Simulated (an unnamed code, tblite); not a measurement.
## A script for Sr₂H₃I (GFN1-xTB)

These are simulated results from tblite 0.8.0, not measurements. The cell began as a database structure and was relaxed with r2SCAN in plane waves (unnamed code). It may be hypothetical. All runs are without spin polarisation.

Space group P-3m1 (No. 164), trigonal; conventional cell a = 4.236 Å, c = 7.674 Å, 19.88 Å³ an atom. Around Sr lie 7 H at 2.46–2.80 Å and 3 I at 3.47 Å; around H lie 6 Sr at 2.80 Å; around H lie 4 Sr at 2.46–2.47 Å and 3 I at 3.67 Å; around I lie 6 Sr at 3.47 Å and 6 H at 3.67 Å.

tblite solves periodic systems at the zone centre alone, so the script builds a cluster of 3×3×2 conventional cells (108 atoms), which folds in a coarse mesh of k points.

The script, run.py:

```python
import json
from ase import Atoms
from ase.build import make_supercell
from ase.units import Bohr, GPa, Hartree
from tblite.interface import Calculator

atoms = Atoms(['Sr', 'Sr', 'H', 'H', 'H', 'I'],
              cell=[[4.23634803, 0.0, 0.0], [-2.11817401, 3.66878501, 0.0], [0.0, 0.0, 7.67382603]],
              scaled_positions=[[0.666666667, 0.333333333, 0.67852278], [0.333333333, 0.666666667, 0.32147722], [0.0, 0.0, 0.5], [0.666666667, 0.333333333, 0.356812509], [0.333333333, 0.666666667, 0.643187491], [0.0, 0.0, 0.0]],
              pbc=True)
cluster = make_supercell(atoms, [[3, 0, 0], [0, 3, 0], [0, 0, 2]])
calc = Calculator('GFN1-xTB', cluster.numbers, cluster.positions / Bohr, lattice=cluster.cell[:] / Bohr, periodic=cluster.pbc)
calc.set('temperature', 0.02 / Hartree)
calc.set('max-iter', 150)
res = calc.singlepoint()
levels = res.get('orbital-energies') * Hartree
nv = round(res.get('orbital-occupations').sum() / 2)
cells = len(cluster) // len(atoms)
out = {'energy_per_cell': res.get('energy') * Hartree / cells, 'homo': levels[nv - 1], 'lumo': levels[nv],
       'stress': (-res.get('virial') * Hartree / cluster.get_volume() / GPa).tolist(), 'charges': res.get('charges')[:len(atoms)].tolist(), 'electrons': 2 * nv / cells}
json.dump(out, open('results.json', 'w'))
for key, value in out.items():
    print(key, value)
```

Command: `python run.py`.

What it printed:

```
------------------------------------------------------------
  cycle        total energy    energy error   density error
------------------------------------------------------------
      1     -122.4737031691  -1.2213342E+02   7.2425840E-01
      2      6990.222982616   7.1126967E+03   1.3990216E+00
      3      3464.317356201  -3.5259056E+03   8.8166617E-01
      4      493.7058097412  -2.9706115E+03   5.1844342E-01
      5      440.9606760775  -5.2745134E+01   3.6931861E-01
      6      25.96915150815  -4.1499152E+02   1.9508666E-01
      7      64.76889388039   3.8799742E+01   2.0764777E-01
      8     -30.32272834414  -9.5091622E+01   1.4771800E-01
      9     -92.82546758675  -6.2502739E+01   8.5072917E-02
     10     -124.9604343573  -3.2134967E+01   1.7367022E-02
     11     -124.5922997077   3.6813465E-01   1.7802671E-02
     12     -125.3744611723  -7.8216146E-01   9.4611558E-03
     13     -125.3432849651   3.1176207E-02   8.9524388E-03
     14     -125.6130410427  -2.6975608E-01   4.4513094E-03
     15     -125.7031394836  -9.0098441E-02   7.8215704E-04
     16     -125.7025884772   5.5100647E-04   8.8370445E-04
     17     -125.7030674224  -4.7894528E-04   7.5792914E-04
     18     -125.7051378440  -2.0704216E-03   2.2112523E-04
     19     -125.7053375038  -1.9965983E-04   2.9505109E-05
     20     -125.7053387473  -1.2434382E-06   1.7592823E-05
     21     -125.7053376713   1.0759441E-06   2.3377305E-05
     22     -125.7053394970  -1.8256499E-06   9.1817990E-06
     23     -125.7053397429  -2.4594749E-07   4.0025149E-06
------------------------------------------------------------

energy_per_cell -190.03425139272193
homo 67.61181494090869
lumo 71.93150496578431
stress [[-9.489467001050608, -0.011132433041957872, 0.00028640505057340727], [-0.011132433041957967, -9.50219148579045, 0.002715900516903502], [0.0002864050505733596, 0.0027159005169035046, -9.63558408781503]]
charges [0.9913574588263486, 0.9884934161049148, -0.5287405998939595, -0.5095215532012451, -0.508893585565172, -0.4346520265762069]
electrons 14.0
```

The cycle table is in hartree for the whole cluster, and the lines after it are in eV (the energy for one cell). The printed stress is in GPa and positive in compression, and the pressure is its mean diagonal.

GFN1-xTB gives a gap of 4.32 eV. On the same cell, plane-wave PBE (unnamed code, 12×12×4 k points and the special points) gives a gap of 2.11 eV and r2SCAN a gap of 2.65 eV; on shared hosts these took about 14 and 35 core-seconds on the 6-atom cell. Spin-orbit coupling, left out in all these runs, can cut or reorder the gap by tenths of an eV, up to about 1 eV with Pb or Bi. xTB was fitted to molecules, so gaps, charges and pressures of solids can be far off, and the gap also depends on the size of the cluster.

The same script was run on cells scaled at fixed shape and fractional coordinates:

| volume (Å³/atom) | energy (meV/atom) | pressure (GPa, positive in compression) | gap (eV) |
| --- | --- | --- | --- |
| 17.49 | -121.8 | -7.99 | 4.60 |
| 18.69 | -69.5 | -9.08 | 4.48 |
| 19.88 | 0.0 | -9.54 | 4.32 |
| 21.07 | 72.0 | -9.75 | 4.16 |
| 22.26 | 144.9 | -9.80 | 3.95 |

The minimum lies beyond the smallest of these volumes.

xTB was fitted mostly to molecules, and a small cluster samples few k points, so gaps, pressures and kinks along a curve can be far from a solid's.

No spin-orbit coupling is included; it can move band edges with weight on the heavy atoms by tenths of an eV.
